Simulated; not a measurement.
# LiAg: stiffness from strained cells

How stiff is the crystal, and how unevenly? Runs: cell and atoms relaxed (PAW); reference run (PAW); cell relaxed at 5 GPa (PAW); at 5 GPa (PAW).

Method: DFT PBEsol, frozen-core PAW, scalar-relativistic unless said.

### 1 The structure to begin with

The structure is cubic, space group Pm-3m (No. 221). The conventional cell has a = 3.168 Å, b = 3.168 Å, c = 3.168 Å, α = 90.00°, β = 90.00°, γ = 90.00°. Around Li (site symmetry m-3m) lie 8 Ag at 2.74 Å. Around Ag (site symmetry m-3m) lie 8 Li at 2.74 Å.

Coordinates:

```
Li Ag
1.0
     3.16800    0.00000    0.00000
     0.00000    3.16800    0.00000
     0.00000    0.00000    3.16800
Li Ag
1 1
Cartesian
  0.0000 0.0000 0.0000
  1.5840 1.5840 1.5840
```

Cartesian axes are those of the input's lattice vectors. The structure goes back to a database entry.

### 2 Cell and atoms relaxed, PAW

Contents of input.yaml:

```yaml
crystal:
  lattice:
    - [3.168, 0.0, 0.0]
    - [0.0, 3.168, 0.0]
    - [0.0, 0.0, 3.168]
  atoms:
    - { symbol: Li, position: [0.0, 0.0, 0.0] }
    - { symbol: Ag, position: [0.5, 0.5, 0.5] }
kpoints:
  mp_grid: { grid: [14, 14, 14] }
scf:
  occupations: { method: fermi_dirac, width: 0.05 }
hamiltonian:
  xc: pbesol
  pseudopotentials: { kind: paw }
relax:
  f_tol: 0.002
  max_steps: 80
  cell: {}
output:
  forces: true
  stress: true
```

Launch:

```
> dft run input.yaml --threads 1 --pin off --max-ram 2560MiB --backend cpu --events-out ev --progress --plain --runs-dir out
```

The program printed (excerpt; [...] marks lines left out):

```text
[...]
Pseudopotentials: kind: paw
Pseudopotential: Li, paw, valence charge 3, recommended cutoff 420 eV (normal), Li.paw
Pseudopotential: Ag, paw, valence charge 19, recommended cutoff 420 eV (normal), Ag.paw
Functional definition: PBEsol
[...]
Crystal: 2 atoms, lattice volume = 31.795 Å³
Basis set: ecut = 420 eV, 619 PW (Γ), exchange–correlation on 48×48×48 points (8 copies of the dense FFT grid, shifted against one another)
Bands: 15, of which v1, the nominal top of the filled ones, is band 11 counted from 1 (10 counted from 0)
Symmetry: 48 space group operations
Space group: Pm-3m (ITA 221), of the structure as read, at distance tolerance 3.2e-5 Å
k-points: 120 of 2744
[...]
SCF iter   1: F=—  HF=-7725.606911 eV  |F-HF|=—  |Δ(HF+E_count)|=         —  Δρ=5.85e-3  dr2=1.03e-2  ethr=1.77e-3  ⟨swp⟩=4.9  Hψ=8171  notcnv=0
[...]
relax step   1: F+E_penalty+E_count = -7725.60368982 eV  Δ(F+E_penalty+E_count) = +0.000e0 eV  max|allowed force component| = 4.848e-29 eV/Å  Δτ_max = 0.0000 Å  P = -2.408 GPa  Ω = 31.795 Å³  (6 SCF iters, dr2 threshold 1.00e-7 eV, accepted)
[...]
relax step   3: F+E_penalty+E_count = -7725.61780550 eV  Δ(F+E_penalty+E_count) = -1.291e-4 eV  max|allowed force component| = 3.349e-29 eV/Å  Δτ_max = 0.0000 Å  P = -0.032 GPa  Ω = 30.069 Å³  energy of the carried Pulay correction = +2.711e-4 eV  (4 SCF iters, dr2 threshold 2.00e-7 eV, accepted)
[...]
relax step   4: F+E_penalty+E_count = -7725.61749367 eV  Δ(F+E_penalty+E_count) = +3.118e-4 eV  max|allowed force component| = 5.078e-29 eV/Å  Δτ_max = 0.0000 Å  P = -0.027 GPa  Ω = 30.069 Å³  stress off target by 2.68e-2 GPa  SCF on the basis re-selected at this cell (its energy is not [...]
SCF converged after 5 iterations
Free energy (F): -7725.617494 eV
[...]
E sigma→0 (E₀):  -7725.614295 eV
Entropy (-TS):   -0.006397 eV (-3.198 meV/atom)
Fermi energy:    10.866204 eV
[...]
--- Forces (eV/Å), atoms counted from 1 ---
  atom   1  Li     0.00000000     0.00000000    -0.00000000
  atom   2  Ag    -0.00000000    -0.00000000     0.00000000
[...]
--- Stress (GPa, compression-positive) ---
       -0.026845      -0.000000      -0.000000
       -0.000000      -0.026845      -0.000000
       -0.000000      -0.000000      -0.026845
  P = ⅓ Tr σ = -0.0268 GPa (-0.268 kbar)
--- Relaxed structure (3 steps of the walk, 3 accepted, 1 SCFs on fresh bases) ---
  F+E_penalty+E_count = -7725.61749367 eV   max|allowed force component| = 5.078e-29 eV/Å   (the final SCF, on the basis selected at the relaxed cell)
  cell:  # Å, volume = 30.0692 Å³
    - [3.1096185506242504, -1.0271626370065257e-33, 2.5679065925163143e-34]
    - [-1.0271626370065257e-33, 3.1096185506242504, 0.0]
    - [2.5679065925163143e-34, 0.0, 3.10961855062425]
  atoms:
    - { symbol: Li, position: [-9.498944249068989e-36, 6.332629499384366e-37, -4.607594382381159e-48] }
    - { symbol: Ag, position: [0.49999999999999994, 0.49999999999999994, 0.5000000000000001] }
```

Wall time 6.9 s (1 thread of Intel Xeon Platinum 8488C (Sapphire Rapids), shared host); peak memory 0.41 GiB.

Step by step:

```
step  energy from step 1 (eV/cell)  largest force component (eV/Å)  pressure (GPa)  volume (Å³)
   1                        0.0000                          0.0000           -2.41        31.79
   2                       -0.0140                          0.0000            0.29        29.87
   3                       -0.0141                          0.0000           -0.03        30.07
   4                       -0.0138                          0.0000           -0.03        30.07
```

Step 1 is the start. Step 4 repeats the geometry before on a plane-wave basis chosen anew for that cell, so the energy can jump there without any move; the table keeps such jumps.

| input's cell | before | after | change |
| --- | --- | --- | --- |
| a (Å) | 3.168 | 3.110 | -1.8 % |
| b (Å) | 3.168 | 3.110 | -1.8 % |
| c (Å) | 3.168 | 3.110 | -1.8 % |
| volume (Å³/atom) | 15.90 | 15.03 | -5.4 % |

### 3 Reference run, PAW

Contents of input.yaml:

```yaml
crystal:
  lattice:
    - [3.10961855062, 0.0, 0.0]
    - [0.0, 3.10961855062, 0.0]
    - [0.0, 0.0, 3.10961855062]
  atoms:
    - { symbol: Li, position: [0.0, 0.0, 0.0] }
    - { symbol: Ag, position: [0.5, 0.5, 0.5] }
kpoints:
  mp_grid: { grid: [14, 14, 14] }
scf:
  occupations: { method: fermi_dirac, width: 0.05 }
hamiltonian:
  xc: pbesol
  pseudopotentials: { kind: paw }
elastic:
  mode: relaxed_ion
  stencil: two_point
  amplitude: 0.005
```

Launch:

```
> dft run input.yaml --threads 1 --pin off --max-ram 2560MiB --backend cpu --events-out ev --progress --plain --runs-dir out
```

The program printed (excerpt; [...] marks lines left out):

```text
[...]
[... 4 set-up lines as earlier in the session ...]
[...]
Crystal: 2 atoms, lattice volume = 30.069 Å³
Basis set: ecut = 420 eV, 619 PW (Γ), exchange–correlation on 48×48×48 points (8 copies of the dense FFT grid, shifted against one another)
Bands: 15, of which v1, the nominal top of the filled ones, is band 11 counted from 1 (10 counted from 0)
[... 1 set-up line as earlier in the session ...]
Space group: Pm-3m (ITA 221), of the structure as read, at distance tolerance 3.1e-5 Å
k-points: 120 of 2744
[...]
SCF iter   1: F=—  HF=-7725.620846 eV  |F-HF|=—  |Δ(HF+E_count)|=         —  Δρ=6.12e-3  dr2=1.07e-2  ethr=1.77e-3  ⟨swp⟩=4.9  Hψ=8210  notcnv=0
[...]
  moduli (Voigt/Reuss/Hill, GPa): K = 48.71/48.71/48.71   G = 14.64/-51.26/-18.31   E = -62.80   ν = 0.715
  mechanically stable: NO (min eigenvalue of sym C = -20.69 GPa)
  strain η (Voigt 11):  stress-route row diagonal C_11 = 34.92 GPa, energy-path curvature d²(F+E_count+ΔE)/dδ²/Ω₀ = 34.71 GPa
         δ    σ_11 (GPa)             F (eV)   n_scf  n_hpsi   n_pw
    -5.000e-3      -0.1511       -7725.6174357       7   77500    624   relax 0 steps, max|allowed force component| 1.51e-28 eV/Å
     5.000e-3       0.1981       -7725.6173884       6   66189    624   relax 0 steps, max|allowed force component| 2.52e-29 eV/Å
  strain η (Voigt 23):  stress-route row diagonal C_44 = 31.30 GPa, energy-path curvature d²(F+E_count+ΔE)/dδ²/Ω₀ = 31.27 GPa
         δ    σ_23 (GPa)             F (eV)   n_scf  n_hpsi   n_pw
    -5.000e-3      -0.1565       -7725.6174202       6  113604    624   relax 0 steps, max|allowed force component| 1.26e-29 eV/Å
     5.000e-3       0.1565       -7725.6174202       6  107488    624   relax 0 steps, max|allowed force component| 5.03e-29 eV/Å
```

Run time: 23 s. Hardware: 1 thread of Intel Xeon Platinum 8488C (Sapphire Rapids), shared host; peak memory 0.53 GiB.

No table is drawn from this run.

### 4 Cell relaxed at 5 GPa, PAW

input.yaml: that of step 3 with these lines changed.

```diff
@@ -15,5 +15,8 @@
   pseudopotentials: { kind: paw }
-elastic:
-  mode: relaxed_ion
-  stencil: two_point
-  amplitude: 0.005
+relax:
+  f_tol: 0.002
+  max_steps: 80
+  cell: { p_target: 5 }
+output:
+  forces: true
+  stress: true
```

Launch:

```
> dft run input.yaml --threads 1 --pin off --max-ram 2560MiB --backend cpu --events-out ev --progress --plain --runs-dir out
```

The program printed:

```text
Engine: dft
[... 4 set-up lines as earlier in the session ...]
  exchange = pbesol_x
  correlation = pbesol_c
Crystal: 2 atoms, lattice volume = 30.069 Å³
Basis set: ecut = 420 eV, 619 PW (Γ), exchange–correlation on 48×48×48 points (8 copies of the dense FFT grid, shifted against one another)
Bands: 15, of which v1, the nominal top of the filled ones, is band 11 counted from 1 (10 counted from 0)
[... 2 set-up lines as earlier in the session ...]
k-points: 120 of 2744
Non-local potential: Li, projectors of the file, l = 0: 3, l = 1: 2, l = 2: 1
Non-local potential: Ag, projectors of the file, l = 0: 3, l = 1: 2, l = 2: 2, l = 3: 1
PAW form: soft (Blöchl's): semilocal exchange-correlation on the pseudo side does not see the compensation charge
PAW frozen core: Ag, regenerated for the run's functional, and the local potential with it (the file was generated under x = pbe(κ = 0.804, μ = 0.2195149727645171), c = pbe(β = 0.06672455060314922))
PAW one-centre angular grid: Li, 110 points (default); XC on 64 Gauss nodes
PAW one-centre angular grid: Ag, 590 points (default); XC on 64 Gauss nodes
Initial density: superposition of atomic densities (neutral atoms: chi_scale 0, normalization atom), corrected by the library's trained network
Initial wavefunctions: pseudopotential atomic-orbital guess
Functional: x = pbesol(κ = 0.804, μ = 0.12345679012345678), c = pbesol(β = 0.046)
SCF iter   1: F=—  HF=-7725.620846 eV  |F-HF|=—  |Δ(HF+E_count)|=         —  Δρ=6.12e-3  dr2=1.07e-2  ethr=1.77e-3  ⟨swp⟩=4.9  Hψ=8210  notcnv=0
preconditioner: auto → none  [metal: Δε(μ)=0.042 eV  Ē_g=11.064 eV  σ=0.050 eV  W_gap=0.20  n_scr=6 (ndim 8)  ℏωp=23.5 eV  f_vac=0.000  D(μ)=0.82/eV (n_scr^D=6)  sad-step TF]
SCF iter   2: F=—  HF=-7725.617708 eV  |F-HF|=—  |Δ(HF+E_count)|=   3.14e-3  Δρ=1.32e-3  dr2=3.32e-4  ethr=4.88e-5  ⟨swp⟩=2.8  Hψ=4100  notcnv=0  defer=9
SCF iter   3: F=—  HF=-7725.617509 eV  |F-HF|=—  |Δ(HF+E_count)|=   1.99e-4  Δρ=4.57e-4  dr2=2.12e-5  ethr=1.51e-6  ⟨swp⟩=2.5  Hψ=2448  notcnv=0  defer=9
SCF iter   4: F=—  HF=-7725.617494 eV  |F-HF|=—  |Δ(HF+E_count)|=   1.55e-5  Δρ=8.58e-5  dr2=2.18e-6  ethr=9.62e-8  ⟨swp⟩=2.0  Hψ=3039  notcnv=0  defer=9
iter 5 did not close the SCF: its close was put off for the readings that it lacked (scf_convergence_deferred on its scf_iter line)
SCF iter   5: F=-7725.617494 eV  HF=-7725.617494 eV  |F-HF|=3.00e-8  |Δ(HF+E_count)|=   7.57e-8  Δρ=1.12e-5  dr2=3.02e-8  ethr=9.92e-9  ⟨swp⟩=2.1  Hψ=2589  notcnv=0  defer=9
SCF iter   6: F=-7725.617494 eV  HF=-7725.617494 eV  |F-HF|=3.17e-10  |Δ(HF+E_count)|=   8.64e-9  Δρ=1.17e-6  dr2=3.98e-10  ethr=1.37e-10  ⟨swp⟩=2.1  Hψ=5741  notcnv=0
SCF 1 converged in 6 iterations: F = -7725.617494 eV  dr2 = 3.98e-10
relax step   1: F+E_penalty+E_count = -7725.61749367 eV  Δ(F+E_penalty+E_count) = +0.000e0 eV  max|allowed force component| = 1.263e-29 eV/Å  Δτ_max = 0.0000 Å  P = -0.027 GPa  Ω = 30.069 Å³  (6 SCF iters, dr2 threshold 1.00e-7 eV, accepted)
Crystal: 2 atoms, lattice volume = 26.996 Å³
Basis set: ecut = 420 eV, 515 PW (Γ), exchange–correlation on 48×48×48 points (8 copies of the dense FFT grid, shifted against one another)
Initial density: handed on by an earlier stage of this run
Initial wavefunctions: those handed on with the density
iter 1 solved again at ethr=3.66e-4 eV; its pass at ethr=3.10e-3 eV (dr2=8.06e-2 eV) is discarded
SCF iter   1: F=—  HF=-7725.582722 eV  |F-HF|=—  |Δ(HF+E_count)|=         —  Δρ=1.46e-2  dr2=8.12e-2  ethr=3.66e-4  ⟨swp⟩=1.0  Hψ=11534  notcnv=0
preconditioner: auto → none  [metal: Δε(μ)=0.048 eV  Ē_g=11.715 eV  σ=0.050 eV  W_gap=0.23  n_scr=6 (ndim 8)  ℏωp=24.8 eV  f_vac=0.000  D(μ)=0.71/eV (n_scr^D=6)]
SCF iter   2: F=—  HF=-7725.569288 eV  |F-HF|=—  |Δ(HF+E_count)|=   1.34e-2  Δρ=1.27e-2  dr2=3.24e-2  ethr=3.66e-4  ⟨swp⟩=2.1  Hψ=3023  notcnv=0
SCF iter   3: F=—  HF=-7725.560180 eV  |F-HF|=—  |Δ(HF+E_count)|=   9.11e-3  Δρ=2.30e-3  dr2=7.44e-4  ethr=1.47e-4  ⟨swp⟩=2.6  Hψ=3933  notcnv=0
SCF iter   4: F=—  HF=-7725.559869 eV  |F-HF|=—  |Δ(HF+E_count)|=   3.12e-4  Δρ=1.89e-4  dr2=4.32e-6  ethr=3.38e-6  ⟨swp⟩=2.1  Hψ=3024  notcnv=0
SCF iter   5: F=—  HF=-7725.559859 eV  |F-HF|=—  |Δ(HF+E_count)|=   9.54e-6  Δρ=4.11e-5  dr2=6.37e-7  ethr=9.09e-10  ⟨swp⟩=4.5  Hψ=6335  notcnv=0
SCF iter   6: F=-7725.559859 eV  HF=-7725.559859 eV  |F-HF|=1.08e-8  |Δ(HF+E_count)|=   1.47e-7  Δρ=6.78e-6  dr2=1.47e-8  ethr=9.09e-10  ⟨swp⟩=4.0  Hψ=5512  notcnv=0
SCF 2 converged in 6 iterations: F = -7725.559859 eV  dr2 = 1.47e-8
relax step   2: F+E_penalty+E_count = -7725.55985895 eV  Δ(F+E_penalty+E_count) = +5.763e-2 eV  max|allowed force component| = 2.128e-30 eV/Å  Δτ_max = 0.0000 Å  P = +6.772 GPa  Ω = 26.996 Å³  energy of the carried Pulay correction = +5.203e-4 eV  (6 SCF iters, dr2 threshold 2.00e-7 eV, accepted)
Crystal: 2 atoms, lattice volume = 27.735 Å³
iter 1 solved again at ethr=2.31e-5 eV; its pass at ethr=3.10e-3 eV (dr2=5.08e-3 eV) is discarded
SCF iter   1: F=—  HF=-7725.587734 eV  |F-HF|=—  |Δ(HF+E_count)|=         —  Δρ=3.69e-3  dr2=5.47e-3  ethr=2.31e-5  ⟨swp⟩=1.0  Hψ=11272  notcnv=0
preconditioner: auto → none  [metal: Δε(μ)=0.045 eV  Ē_g=11.779 eV  σ=0.050 eV  W_gap=0.22  n_scr=6 (ndim 8)  ℏωp=24.4 eV  f_vac=0.000  D(μ)=0.78/eV (n_scr^D=6)]
SCF iter   2: F=—  HF=-7725.586771 eV  |F-HF|=—  |Δ(HF+E_count)|=   9.63e-4  Δρ=3.23e-3  dr2=2.13e-3  ethr=2.31e-5  ⟨swp⟩=2.0  Hψ=2988  notcnv=0
SCF iter   3: F=—  HF=-7725.586201 eV  |F-HF|=—  |Δ(HF+E_count)|=   5.69e-4  Δρ=5.99e-4  dr2=6.01e-5  ethr=9.66e-6  ⟨swp⟩=2.2  Hψ=2644  notcnv=0
SCF iter   4: F=—  HF=-7725.586162 eV  |F-HF|=—  |Δ(HF+E_count)|=   3.95e-5  Δρ=6.28e-5  dr2=4.72e-7  ethr=2.73e-7  ⟨swp⟩=2.2  Hψ=2949  notcnv=0
SCF iter   5: F=-7725.586162 eV  HF=-7725.586162 eV  |F-HF|=5.69e-9  |Δ(HF+E_count)|=   8.38e-8  Δρ=5.90e-6  dr2=7.02e-9  ethr=9.09e-10  ⟨swp⟩=4.0  Hψ=5516  notcnv=0
SCF 3 converged in 5 iterations: F = -7725.586162 eV  dr2 = 7.02e-9
relax step   3: F+E_penalty+E_count = -7725.58616177 eV  Δ(F+E_penalty+E_count) = -2.630e-2 eV  max|allowed force component| = 8.406e-30 eV/Å  Δτ_max = 0.0000 Å  P = +4.745 GPa  Ω = 27.735 Å³  energy of the carried Pulay correction = +3.902e-4 eV  (5 SCF iters, dr2 threshold 2.00e-7 eV, accepted)
Crystal: 2 atoms, lattice volume = 27.640 Å³
iter 1 solved again at ethr=3.18e-7 eV; its pass at ethr=3.10e-3 eV (dr2=7.00e-5 eV) is discarded
SCF iter   1: F=—  HF=-7725.583311 eV  |F-HF|=—  |Δ(HF+E_count)|=         —  Δρ=4.64e-4  dr2=8.60e-5  ethr=3.18e-7  ⟨swp⟩=2.5  Hψ=10693  notcnv=0
preconditioner: auto → none  [metal: Δε(μ)=0.013 eV  Ē_g=11.737 eV  σ=0.050 eV  W_gap=0.07  n_scr=6 (ndim 8)  ℏωp=24.5 eV  f_vac=0.000  D(μ)=0.77/eV (n_scr^D=6)]
SCF iter   2: F=—  HF=-7725.583297 eV  |F-HF|=—  |Δ(HF+E_count)|=   1.37e-5  Δρ=4.07e-4  dr2=3.36e-5  ethr=3.18e-7  ⟨swp⟩=2.0  Hψ=2618  notcnv=0
SCF iter   3: F=—  HF=-7725.583288 eV  |F-HF|=—  |Δ(HF+E_count)|=   9.31e-6  Δρ=7.47e-5  dr2=9.11e-7  ethr=1.53e-7  ⟨swp⟩=2.1  Hψ=2582  notcnv=0
SCF iter   4: F=-7725.583287 eV  HF=-7725.583287 eV  |F-HF|=5.98e-10  |Δ(HF+E_count)|=   3.95e-7  Δρ=6.90e-6  dr2=4.78e-9  ethr=7.40e-10  ⟨swp⟩=4.0  Hψ=5464  notcnv=0
SCF 4 converged in 4 iterations: F = -7725.583287 eV  dr2 = 4.78e-9
relax step   4: F+E_penalty+E_count = -7725.58328737 eV  Δ(F+E_penalty+E_count) = +2.874e-3 eV  max|allowed force component| = 1.270e-29 eV/Å  Δτ_max = 0.0000 Å  P = +4.990 GPa  Ω = 27.640 Å³  energy of the carried Pulay correction = +4.068e-4 eV  (4 SCF iters, dr2 threshold 1.63e-7 eV, accepted)
Initial wavefunctions: pseudopotential atomic-orbital guess (no wavefunctions were taken with the density)
iter 1 solved again at ethr=6.43e-9 eV; its pass at ethr=3.10e-3 eV (dr2=1.41e-6 eV) is discarded
SCF iter   1: F=—  HF=-7725.582806 eV  |F-HF|=—  |Δ(HF+E_count)|=         —  Δρ=1.58e-4  dr2=1.22e-6  ethr=6.43e-9  ⟨swp⟩=3.0  Hψ=13206  notcnv=0
preconditioner: auto → none  [metal: Δε(μ)=0.013 eV  Ē_g=11.744 eV  σ=0.050 eV  W_gap=0.06  n_scr=6 (ndim 8)  ℏωp=24.5 eV  f_vac=0.000  D(μ)=0.77/eV (n_scr^D=6)]
SCF iter   2: F=—  HF=-7725.582807 eV  |F-HF|=—  |Δ(HF+E_count)|=   1.56e-6  Δρ=7.22e-5  dr2=4.40e-7  ethr=5.57e-9  ⟨swp⟩=2.0  Hψ=3063  notcnv=0
SCF iter   3: F=—  HF=-7725.582808 eV  |F-HF|=—  |Δ(HF+E_count)|=   1.29e-7  Δρ=3.70e-5  dr2=1.46e-7  ethr=2.00e-9  ⟨swp⟩=2.0  Hψ=2488  notcnv=0
SCF iter   4: F=—  HF=-7725.582808 eV  |F-HF|=—  |Δ(HF+E_count)|=   7.02e-9  Δρ=5.42e-6  dr2=1.63e-9  ethr=6.64e-10  ⟨swp⟩=2.7  Hψ=3091  notcnv=0
SCF iter   5: F=-7725.582808 eV  HF=-7725.582808 eV  |F-HF|=1.09e-11  |Δ(HF+E_count)|=   2.47e-9  Δρ=2.91e-7  dr2=8.66e-12  ethr=1.00e-12  ⟨swp⟩=3.7  Hψ=8069  notcnv=0
SCF 5 converged in 5 iterations: F = -7725.582808 eV  dr2 = 8.66e-12
relax step   5: F+E_penalty+E_count = -7725.58280754 eV  Δ(F+E_penalty+E_count) = +4.798e-4 eV  max|allowed force component| = 8.406e-30 eV/Å  Δτ_max = 0.0000 Å  P = +4.996 GPa  Ω = 27.640 Å³  stress off target by 3.98e-3 GPa  SCF on the basis re-selected at this cell (its energy is not comparable with the rows above)  (5 SCF iters)
basis re-selected at this cell: Δ(F+E_penalty+E_count) = +4.798e-4 eV, ΔP = +0.006 GPa vs the last step (what re-selecting the basis moved, of the pressure what is left beyond the Pulay correction that the steps carried, after the strain that the cell walked since its last selection, with what the two solves' SCF thresholds leave and, on support functions, any second-order correction that the steps lacked; it is no measure of the basis error at this ecutwfc). This SCF's stress stands 3.98e-3 GPa from its target on what of the cell is left free (relax.cell.stress_tol is 5.00e-2 GPa) and its largest allowed force component is 8.41e-30 eV/Å (relax.f_tol is 2.00e-3 eV/Å): within both
SCF converged after 5 iterations
Free energy (F): -7725.582808 eV
Harris-Foulkes:  -7725.582808 eV  (|F-HF|=1.09e-11)
Internal energy: -7725.576668 eV  (E = F + TS)
E sigma→0 (E₀):  -7725.579738 eV
Entropy (-TS):   -0.006139 eV (-3.070 meV/atom)
Fermi energy:    12.146426 eV
--- Per-component energies (eV) ---
  E_band       = -395.828454
  E_kinetic    = 551.622796
  E_local      = -2794.705266  (includes V_loc(G=0)·N_el)
  E_nonlocal   = 48.365677
  E_hartree    = 1235.418908
  E_xc         = -195.373397
  E_vxc        = -249.565631  (∫ρ·V_xc dr)
  E_paw        = -3853.665325  (= ΣΔE_a)
  E_vpaw       = -422.384055  (= ΣTr[D̂ρ^β])
  E_aug_tail   = 0.000329  (compensation charges beyond the density's cutoff)
  E_ewald      = -2717.563130
  E_core_change = 0.322739  (= ΣΔE_core)
  E_smearing   = -0.006139  (= −TS)
  E_closure    = -0.000000  (closes the sum)
  Σ components = -7725.582808   (vs F -7725.582808, Δ=0.00e0)
--- Forces (eV/Å), atoms counted from 1 ---
  atom   1  Li     0.00000000     0.00000000    -0.00000000
  atom   2  Ag     0.00000000     0.00000000     0.00000000
  max |Σ_I F_I| component: 1.68e-29 eV/Å
--- Stress (GPa, compression-positive) ---
        4.996025      -0.000000      -0.000000
       -0.000000       4.996025       0.000000
       -0.000000       0.000000       4.996025
  P = ⅓ Tr σ = 4.9960 GPa (49.960 kbar)
--- Relaxed structure (4 steps of the walk, 4 accepted, 1 SCFs on fresh bases) ---
  F+E_penalty+E_count = -7725.58280754 eV   max|allowed force component| = 8.406e-30 eV/Å   (the final SCF, on the basis selected at the relaxed cell)
  cell:  # Å, volume = 27.6398 Å³
    - [3.0235129205345475, 3.6111186457260677e-34, 4.975319023000359e-34]
    - [4.895071941984224e-34, 3.0235129205345475, 0.0]
    - [4.975319023000359e-34, 0.0, 3.0235129205345475]
  atoms:
    - { symbol: Li, position: [5.161217024487194e-36, -7.741825536785361e-36, -5.1612170245224004e-36] }
    - { symbol: Ag, position: [0.5, 0.5, 0.5] }
```

It took 8.1 s on 1 thread of Intel Xeon Platinum 8488C (Sapphire Rapids), shared host; peak memory 0.42 GiB.

Relaxation path:

```
step  energy from step 1 (eV/cell)  largest force component (eV/Å)  pressure (GPa)  volume (Å³)
   1                        0.0000                          0.0000           -0.03        30.07
   2                        0.0576                          0.0000            6.77        27.00
   3                        0.0313                          0.0000            4.74        27.74
   4                        0.0342                          0.0000            4.99        27.64
   5                        0.0347                          0.0000            5.00        27.64
```

Step 1 is the start. Step 5 repeats the geometry before on a plane-wave basis chosen anew for that cell, so the energy can jump there without any move; the table keeps such jumps.

| input's cell | before | after | change |
| --- | --- | --- | --- |
| a (Å) | 3.110 | 3.024 | -2.8 % |
| b (Å) | 3.110 | 3.024 | -2.8 % |
| c (Å) | 3.110 | 3.024 | -2.8 % |
| volume (Å³/atom) | 15.03 | 13.82 | -8.1 % |

(Continued in part 2 of 2.)
